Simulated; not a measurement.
# CuO (P1): a series of runs, part 2 of 2

## (4) Relaxation of cell and atoms, PBE (all O atoms moved 0.2 Å in one direction)

Input file input.yaml:

```yaml
crystal:
  lattice:
    - [0.0, -2.11656, -2.11656]
    - [-2.11656, 0.0, -2.11656]
    - [2.11656, 2.11656, -4.23312]
  atoms:
    - { symbol: Cu, position: [0.50388754, 0.47698801, 0.4880064] }
    - { symbol: Cu, position: [0.00388754, 0.97698801, 0.9880064] }
    - { symbol: O, position: [0.74611246, 0.77301199, 0.7619936] }
    - { symbol: O, position: [0.24611246, 0.27301199, 0.2619936] }
hamiltonian:
  xc: pbe
  pseudopotentials: { kind: paw, level: accurate }
kpoints:
  mp_grid: { grid: [10, 10, 6] }
scf:
  occupations: { method: fermi_dirac, width: 0.05 }
output:
  forces: true
  stress: true
  eigenvalues: true
relax:
  f_tol: 0.01
  max_steps: 40
  cell: { stress_tol: 0.05 }
```

Potentials or basis: built-in PAW earlier set.

Launch:

```console
dft run input.yaml --threads 2 --pin off --max-ram 5632MiB --backend cpu --events-out ev --progress --plain --runs-dir out
```

The log of the run:

```text
Warning: RAYON_NUM_THREADS=2 ignored (pool sized by the plan → 2); use --threads N
Engine: dft, aarch64-unknown-linux-gnu
Pseudopotentials: kind: paw, level: accurate
Pseudopotential: Cu, paw, valence charge 19, recommended cutoff 1050 eV (high), Cu.paw
Pseudopotential: O, paw, valence charge 6, recommended cutoff 900 eV (normal), O.paw#accurate
Functional definition: PBE
  parameter kappa = 0.804
  parameter beta = 0.06672455060314922
  exchange = pbe_x(kappa = kappa, mu = beta*pi^2/3)
  correlation = pbe_c(beta = beta)
Crystal: 4 atoms, lattice volume = 37.927 Å³
Basis set: ecut = 1050 eV, 2935 PW (Γ), exchange–correlation on 64×64×120 points (8 copies of the dense FFT grid, shifted against one another)
Bands: 30, of which v1, the nominal top of the filled ones, is band 25 counted from 1 (24 counted from 0)
Symmetry: 2 space group operations
Space group: P1 (ITA 1), of the structure as read, at distance tolerance 3.4e-5 Å
k-points: 304 of 600 (time reversal used)
Non-local potential: Cu, projectors of the file, l = 0: 3, l = 1: 3, l = 2: 3, l = 3: 1, l = 4: 1
Non-local potential: O, projectors of the file, l = 0: 2, l = 1: 2, l = 2: 2, l = 3: 1
PAW form: soft (Blöchl's): semilocal exchange-correlation on the pseudo side does not see the compensation charge
PAW one-centre angular grid: Cu, 590 points (default); XC on 64 Gauss nodes
PAW one-centre angular grid: O, 194 points (default); XC on 64 Gauss nodes
Initial density: superposition of atomic densities (chi_scale 0.1, normalization cell, long waves kept (reshape's long-wave potential 0.00 eV rms))
Initial wavefunctions: pseudopotential atomic-orbital guess
Functional: x = pbe(κ = 0.804, μ = 0.2195149727645171), c = pbe(β = 0.06672455060314922)
SCF iter   1: F=—  HF=-14381.616918 eV  |F-HF|=—  |Δ(HF+E_count)|=         —  Δρ=6.88e-2  dr2=7.48e-1  ethr=3.10e-3  ⟨swp⟩=5.6  Hψ=34955  notcnv=0
preconditioner: auto → Kerker (q_TF=auto, 2.857 Å⁻¹)  [metal: Δε(μ)=0.015 eV  Ē_g=11.729 eV  σ=0.050 eV  W_gap=0.08  n_scr=16 (ndim 8)  ℏωp=35.2 eV  f_vac=0.000  D(μ)=2.76/eV (n_scr^D=28)]
SCF iter   2: F=—  HF=-14381.540315 eV  |F-HF|=—  |Δ(HF+E_count)|=   7.66e-2  Δρ=3.03e-2  dr2=9.96e-2  ethr=1.50e-3  ⟨swp⟩=2.7  Hψ=15089  notcnv=0
SCF iter   3: F=—  HF=-14381.551000 eV  |F-HF|=—  |Δ(HF+E_count)|=   1.07e-2  Δρ=9.90e-3  dr2=1.38e-2  ethr=1.99e-4  ⟨swp⟩=2.7  Hψ=15010  notcnv=0
[... 81 lines left out ...]
Internal energy: -14381.761367 eV  (E = F + TS)
E sigma→0 (E₀):  -14381.773500 eV
Entropy (-TS):   -0.024267 eV (-6.067 meV/atom)
Fermi energy:    13.236172 eV
--- Per-component energies (eV) ---
  E_band       = -782.146045
  E_kinetic    = 1607.229432
  E_local      = -10059.020922  (includes V_loc(G=0)·N_el)
  E_nonlocal   = 1047.826763
  E_hartree    = 3647.582633
  E_xc         = -452.567549
  E_vxc        = -568.413152  (∫ρ·V_xc dr)
  E_paw        = -3154.415063  (= ΣΔE_a, less E_core_relax)
  E_vpaw       = -104.933777  (= ΣTr[D̂ρ^β], less what the cores' own moments, if any, meet on the grid)
  E_core_relax = -0.000017  (the energy of the cores' relaxation)
  E_aug_tail   = 0.000346  (compensation charges beyond the density's cutoff)
  E_ewald      = -7018.396989
  E_smearing   = -0.024267  (= −TS)
  E_closure    = 0.000000  (closes the sum)
  Σ components = -14381.785634   (vs F -14381.785634, Δ=0.00e0)
--- Forces (eV/Å), atoms counted from 1 ---
  atom   1  Cu     0.00002754    -0.00003203    -0.00007748
  atom   2  Cu     0.00002754    -0.00003203    -0.00007748
  atom   3  O     -0.00002750     0.00003201     0.00007740
  atom   4  O     -0.00002750     0.00003201     0.00007740
  max |Σ_I F_I| component: 1.48e-7 eV/Å
--- Stress (GPa, compression-positive) ---
       -0.009503       0.001096       0.006471
        0.001096      -0.024312      -0.006071
        0.006471      -0.006071       0.031077
  P = ⅓ Tr σ = -0.0009 GPa (-0.009 kbar)
--- Band table (eV; the first three rows and the last of 304) ---
  k-point 0: bands = ["-98.8642", "-98.8631", "-56.2606", "-56.2501", "-56.2469", "-56.2428", "-56.2408", "-56.2398", "-6.2831", "-5.0156", "5.7864", "8.3380", "8.3475", "10.8129", "10.8145", "10.8280", "10.8595", "10.8733", "10.8754", "11.0748", "11.0784", "11.4352", "11.4355", "11.8581", "13.9663", "13.9823", "14.5883", "18.9320", "22.7402", "26.9016"]
  k-point 1: bands = ["-98.8642", "-98.8632", "-56.2597", "-56.2506", "-56.2466", "-56.2426", "-56.2412", "-56.2403", "-6.2102", "-5.1159", "6.0316", "8.4227", "8.4321", "10.0705", "10.2426", "10.2487", "10.8825", "10.8891", "11.1152", "11.3938", "11.3942", "11.6941", "11.6958", "11.7883", "13.8499", "13.8647", "15.1197", "18.7995", "22.9724", "27.1646"]
  k-point 2: bands = ["-98.8639", "-98.8634", "-56.2574", "-56.2521", "-56.2458", "-56.2426", "-56.2422", "-56.2410", "-6.0038", "-5.3760", "6.7190", "8.6727", "8.6818", "8.9173", "9.6091", "9.6169", "10.9864", "10.9919", "11.2579", "11.2816", "11.2835", "11.6184", "12.3906", "12.3929", "13.5187", "13.5301", "16.2255", "18.2935", "23.7770", "27.1224"]
  k-point 303: bands = ["-98.8629", "-98.8629", "-56.2612", "-56.2612", "-56.2478", "-56.2478", "-56.2446", "-56.2446", "-4.9652", "-4.9652", "6.7843", "6.7843", "8.1778", "8.1778", "8.7915", "8.7915", "11.0058", "11.0058", "11.5184", "11.5184", "11.7553", "11.7553", "12.6685", "12.6685", "12.8044", "12.8044", "20.3803", "20.3803", "22.7241", "22.7241"]
--- Relaxed structure (5 steps of the walk, 5 accepted, 1 SCFs on fresh bases) ---
  F+E_penalty+E_count = -14381.78563363 eV   max|allowed force component| = 7.744e-5 eV/Å   (the final SCF, on the basis selected at the relaxed cell)
  cell:  # Å, volume = 38.2269 Å³
    - [0.00040523919528195066, -2.1243770540674634, -2.1175523911727296]
    - [-2.1232618191735617, 0.00011968157816647223, -2.117266833555614]
    - [2.125184251432137, 2.125442813474692, -4.23657578094797]
  atoms:
    - { symbol: Cu, position: [0.4999977944665273, 0.5000004328029254, 0.49999922591421864] }
    - { symbol: Cu, position: [-2.205533472632304e-6, 1.0000004328029253, 0.9999992259142185] }
    - { symbol: O, position: [0.7500022055334731, 0.7499995671970747, 0.7500007740857815] }
    - { symbol: O, position: [0.25000220553347313, 0.2499995671970748, 0.2500007740857815] }
```

Run time: 7.1 min. Hardware: 2 threads of Arm Neoverse V2, shared host; peak memory 1.2 GiB.

What came out:

- Free energy: -14381.7856 eV
- Relaxed volume: 9.56 Å³/atom
- Relaxed cell: a = 3.000 Å, b = 2.999 Å, c = 5.194 Å, α = 73.37°, β = 73.38°, γ = 60.11°
- Space group after relaxing (to 0.05 Å): Fm-3m (No. 225)
- Energy gained by relaxing: 58.2 meV/atom
- Ionic steps: 6
- Pressure after relaxing: 0.0 GPa
- Band gap on the k mesh: none (metal or under the smearing width)

The path:
```csv
step,energy change (eV),largest force (eV/Å),volume (Å³)
1,0.0000,1.2004,37.93
2,-0.0751,0.9605,38.22
3,-0.2322,0.0121,38.21
4,-0.2324,0.0043,38.22
5,-0.2326,0.0001,38.23
6,-0.2327,0.0001,38.23
```

Final structure:
```
Cu O
1.0
     0.00041   -2.12438   -2.11755
    -2.12326    0.00012   -2.11727
     2.12518    2.12544   -4.23658
Cu O
2 2
Direct
  0.50000 0.50000 0.50000
  0.00000 0.00000 0.00000
  0.75000 0.75000 0.75000
  0.25000 0.25000 0.25000
```

Caveat: the plane-wave basis is chosen anew once the cell has moved, so the energies of steps on either side of that aren't comparable; the run has no spin polarisation; semilocal functionals often make such compounds metallic where correlation or magnetic order opens a gap, which also shifts bond lengths.

## (5) Relaxation of cell and atoms, PBE (all O atoms moved 0.2 Å in one direction)

Changes to input.yaml since step 4:

```diff
@@ -12,3 +12,3 @@
   xc: pbe
-  pseudopotentials: { kind: paw, level: accurate }
+  pseudopotentials: { kind: paw, source: jth }
 kpoints:
```

Potentials or basis: JTH PAW.

Launch:

```console
dft run input.yaml --threads 2 --pin off --max-ram 5632MiB --backend cpu --events-out ev --progress --plain --runs-dir out
```

It took 6.9 min on 2 threads of Arm Neoverse V2, shared host; peak memory 1.6 GiB.

It converged, with:

```yaml
Free_energy: -14380.4145 eV
Relaxed_volume: 9.57 Å³/atom
Relaxed_cell: a = 3.001 Å, b = 3.000 Å, c = 5.197 Å, α = 73.35°, β = 73.36°, γ = 60.10°
Space_group_after_relaxing_to_0.05_Å: Fm-3m (No. 225)
Energy_gained_by_relaxing: 58.8 meV/atom
Ionic_steps: 6
Pressure_after_relaxing: 0.0 GPa
Band_gap_on_the_k_mesh: none (metal or under the smearing width)
```

Step by step:
| step | energy change (eV) | largest force (eV/Å) | volume (Å³) |
| --- | --- | --- | --- |
| 1 | 0.0000 | 1.2122 | 37.93 |
| 2 | -0.0769 | 0.9650 | 38.25 |
| 3 | -0.2345 | 0.0125 | 38.26 |
| 4 | -0.2347 | 0.0055 | 38.27 |
| 5 | -0.2349 | 0.0001 | 38.27 |
| 6 | -0.2350 | 0.0001 | 38.27 |

Final structure:
```cif
data_structure
_symmetry_space_group_name_H-M 'P 1'
_symmetry_Int_Tables_number 1
_cell_length_a 3.0009
_cell_length_b 2.9999
_cell_length_c 5.1971
_cell_angle_alpha 73.351
_cell_angle_beta 73.360
_cell_angle_gamma 60.095
_cell_volume 38.27
loop_
_atom_site_label
_atom_site_type_symbol
_atom_site_fract_x
_atom_site_fract_y
_atom_site_fract_z
_atom_site_occupancy
Cu1 Cu 0.50000 0.50000 0.50000 1
Cu2 Cu 0.00000 0.00000 0.00000 1
O1 O 0.75000 0.75000 0.75000 1
O2 O 0.25000 0.25000 0.25000 1
```

Levels at points of the mesh, in eV from the Fermi level:
| k point | band 21 | band 22 | band 23 | band 24 | band 25 | band 26 | band 27 | band 28 | band 29 | band 30 |
| --- | --- | --- | --- | --- | --- | --- | --- | --- | --- | --- |
| (0.00, 0.00, 0.00) | -2.16 | -1.80 | -1.80 | -1.38 | 0.73 | 0.75 | 1.34 | 5.68 | 9.49 | 13.64 |
| (0.00, 0.00, -0.50) | -1.81 | -1.81 | -0.22 | -0.22 | -0.21 | -0.21 | 4.13 | 4.13 | 11.96 | 11.96 |
| (0.00, -0.50, 0.00) | -1.48 | -1.48 | -0.57 | -0.57 | -0.43 | -0.43 | 7.13 | 7.13 | 9.47 | 9.47 |
| (0.00, -0.50, -0.50) | -1.61 | -1.61 | -1.44 | -1.37 | 0.73 | 0.75 | 5.54 | 5.68 | 9.50 | 10.51 |
| (-0.50, 0.00, 0.00) | -1.48 | -1.48 | -0.57 | -0.57 | -0.43 | -0.43 | 7.13 | 7.13 | 9.47 | 9.47 |
| (-0.50, 0.00, -0.50) | -1.61 | -1.61 | -1.44 | -1.38 | 0.73 | 0.75 | 5.54 | 5.68 | 9.50 | 10.51 |
| (-0.50, -0.50, 0.00) | -1.61 | -1.61 | -1.44 | -1.37 | 0.73 | 0.75 | 5.54 | 5.67 | 9.50 | 10.54 |
| (-0.50, -0.50, -0.50) | -1.48 | -1.48 | -0.57 | -0.57 | -0.43 | -0.43 | 7.13 | 7.13 | 9.47 | 9.47 |

Caveat: the plane-wave basis is chosen anew once the cell has moved, so the energies of steps on either side of that aren't comparable; the run has no spin polarisation; semilocal functionals often make such compounds metallic where correlation or magnetic order opens a gap, which also shifts bond lengths.

## (6) Relaxation of cell and atoms, PBE (all O atoms moved 0.2 Å in one direction)

Changes to input.yaml since step 5:

```diff
@@ -12,3 +12,3 @@
   xc: pbe
-  pseudopotentials: { kind: paw, source: jth }
+  pseudopotentials: { kind: paw, source: dft }
 kpoints:
```

Potentials or basis: built-in PAW earlier set.

Launch:

```console
dft run input.yaml --threads 2 --pin off --max-ram 5632MiB --backend cpu --events-out ev --progress --plain --runs-dir out
```

Run time: 5.8 min. Hardware: 2 threads of Arm Neoverse V2, shared host; peak memory 1.1 GiB.

It converged, with:

| Quantity | Value |
| --- | --- |
| Free energy | -14381.8040 eV |
| Relaxed volume | 9.56 Å³/atom |
| Relaxed cell | a = 2.999 Å, b = 2.998 Å, c = 5.194 Å, α = 73.37°, β = 73.38°, γ = 60.11° |
| Space group after relaxing (to 0.05 Å) | Fm-3m (No. 225) |
| Energy gained by relaxing | 58.1 meV/atom |
| Ionic steps | 6 |
| Pressure after relaxing | 0.0 GPa |
| Band gap on the k mesh | none (metal or under the smearing width) |

The path:
```
step  energy change (eV)  largest force (eV/Å)  volume (Å³)
   1              0.0000                1.2002        37.93
   2             -0.0751                0.9604        38.22
   3             -0.2322                0.0121        38.20
   4             -0.2324                0.0043        38.22
   5             -0.2326                0.0001        38.22
   6             -0.2326                0.0001        38.22
```

Final structure:
```xyz
4
Lattice="0.0004 -2.1243 -2.1175 -2.1232 0.0001 -2.1172 2.1251 2.1254 -4.2364" Properties=species:S:1:pos:R:3 pbc="T T T"
Cu    0.0012    0.0006   -4.2356
Cu    0.0019    2.1255   -6.3536
O     0.0017    0.0009   -6.3534
O     0.0006    0.0003   -2.1178
```

Levels at points of the mesh, in eV from the Fermi level:
```
              k point  band 22  band 23  band 24  band 25  band 26  band 27  band 28  band 29
   (0.00, 0.00, 0.00)    -1.80    -1.80    -1.38     0.73     0.75     1.35     5.70     9.50
  (0.00, 0.00, -0.50)    -1.81    -0.22    -0.22    -0.21    -0.21     4.14     4.14    11.97
  (0.00, -0.50, 0.00)    -1.48    -0.57    -0.57    -0.43    -0.43     7.14     7.14     9.48
 (0.00, -0.50, -0.50)    -1.61    -1.44    -1.38     0.73     0.75     5.56     5.69     9.51
  (-0.50, 0.00, 0.00)    -1.48    -0.57    -0.57    -0.42    -0.42     7.14     7.14     9.48
 (-0.50, 0.00, -0.50)    -1.61    -1.44    -1.38     0.73     0.75     5.56     5.69     9.51
 (-0.50, -0.50, 0.00)    -1.61    -1.44    -1.38     0.73     0.75     5.56     5.69     9.51
(-0.50, -0.50, -0.50)    -1.48    -0.57    -0.57    -0.43    -0.43     7.15     7.15     9.49
```

Caveat: the plane-wave basis is chosen anew once the cell has moved, so the energies of steps on either side of that aren't comparable; the run has no spin polarisation; semilocal functionals often make such compounds metallic where correlation or magnetic order opens a gap, which also shifts bond lengths.

## (7) Summary

```csv
potentials or basis,cutoff (eV),gap on the mesh (eV),pressure (GPa),relaxed volume (Å³/atom)
built-in PAW,420,none,0.0,9.56
SSSP efficiency PAW,1225,none,0.0,9.56
built-in PAW earlier set,1050,none,0.0,9.56
JTH PAW,1380,none,0.0,9.57
built-in PAW earlier set,930,none,0.0,9.56
```

Alike in all rows: task relaxation of cell and atoms; level PBE; no spin polarisation; cell relaxed from: all O atoms moved 0.2 Å in one direction; k mesh 10 × 10 × 6; smearing fermi-dirac 0.05 eV.

Caveats: the plane-wave basis is chosen anew once the cell has moved, so the energies of steps on either side of that aren't comparable; the run has no spin polarisation; semilocal functionals often make such compounds metallic where correlation or magnetic order opens a gap, which also shifts bond lengths.

Total energies depend on the potentials used, so only differences within one code and one set of settings carry meaning.
